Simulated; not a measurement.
# What settings do to one calculation: an added O started as a split pair with an O atom in rutile SiO2, 13 atoms, charge −2

unnamed code (PAW, plane waves), atoms fixed. The base input:

```yaml
crystal:
  lattice:
    - [4.194347, 0.000000, 0.000000]
    - [0.000000, 4.194347, 0.000000]
    - [0.000000, 0.000000, 5.357095]
  atoms:
    - { symbol: Si, position: [0.995415, 0.007276, 0.017497] }
    - { symbol: Si, position: [0.998442, 0.980189, 0.484586] }
    - { symbol: Si, position: [0.483810, 0.498520, 0.237159] }
    - { symbol: Si, position: [0.494069, 0.470957, 0.769762] }
    - { symbol: O, position: [0.303326, 0.294943, 0.969977] }
    - { symbol: O, position: [0.169023, 0.172572, 0.499402] }
    - { symbol: O, position: [0.703660, 0.687939, 0.018111] }
    - { symbol: O, position: [0.683097, 0.704435, 0.489827] }
    - { symbol: O, position: [0.170268, 0.790016, 0.250194] }
    - { symbol: O, position: [0.205077, 0.826959, 0.757771] }
    - { symbol: O, position: [0.813818, 0.199644, 0.233078] }
    - { symbol: O, position: [0.782162, 0.193581, 0.750462] }
    - { symbol: O, position: [0.437376, 0.447709, 0.498646] }
kpoints:
  mp_grid: { grid: [2, 2, 2], shift: [0.5, 0.5, 0.5] }
hamiltonian:
  xc: pbesol
total_charge: -2
scf:
  occupations: { method: fermi_dirac, width: 0.01 }
output:
  forces: true
  eigenvalues: true
  populations: true
  charged_corrections: { epsilon: 11 }
```

Command:

```sh
dft run in.yaml --threads 8 --pin off --max-ram 13300MiB --runs-dir r --events-out ev --progress --plain
```

It converged in 14 iterations and 0.9 s of wall time on 8 threads of a Neoverse-V1 processor, on a host shared with other runs; peak host memory 0.36 GiB; largest force component 64.25 eV/Å. The cutoff was the default, 420 eV. The base isn't a converged reference: it has few k points, and its atoms are unrelaxed, some of them close together, so close that their PAW spheres overlap, which can drive the changes below. Each run below changes the keys shown and caps the iterations.

```tsv
run	changed	ending	iterations	free energy less the base (meV per atom)	rms change of forces (eV/Å)	change of pressure (GPa)	wall time (s, shared host)
1	mixing beta 0.6, occupations methfessel_paxton, max_iter 4	not converged	–	–	–	–	–
2	occupations methfessel_paxton, max_iter 50	converged	18	0.5	0.012	–	0.9 CPU
3	dr2_threshold 0.0001, ecutwfc 240 eV, max_iter 90	converged	12	1685.1	0.732	–	0.7 CPU
4	accuracy low (cutoff and grids as in the base), max_iter 50	converged	14	0.0	0.000	–	0.8 CPU
5	ecutwfc 550 eV, max_iter 80, k points a 1×1×2 mesh centred on Γ	converged	9	-156.6	1.256	–	0.6 CPU
6	dispersion rvv10, ecutrho_ratio 1, max_iter 100	refused	–	–	–	–	–
```

**Question.** Which changes leave the result alone, and which of the same physical model moves the forces most?

**Answer.** The forces move by under 0.002 eV/Å in run 4. Run 5 (ecutwfc 550 eV, max_iter 80, k points a 1×1×2 mesh centred on Γ) moves them most among the runs with the same functional, charge and dispersion term, by 1.256 eV/Å.

**Question.** Why did some runs give no result?

**Answer.** - run 1: did not converge after 4 iterations: dr2 = 4.47e-1 (threshold 1.00e-7), under the density mixer `msr1`, which `scf.mixing.algorithm: auto` chose by the deck's other keys (type `scf.mixing.algorithm: msr1` to keep it);
- run 6: inconsistent input (hamiltonian.dispersion, hamiltonian.xc): `dispersion: rvv10` has no transferable b for PBE exchange — Sabatini et al. (2013) fitted b=6.3 to rPW86, and the PBE refits of Peng & Perdew (2017) are task-dependent (b=6.6 S22 / b=10.0 layered). …
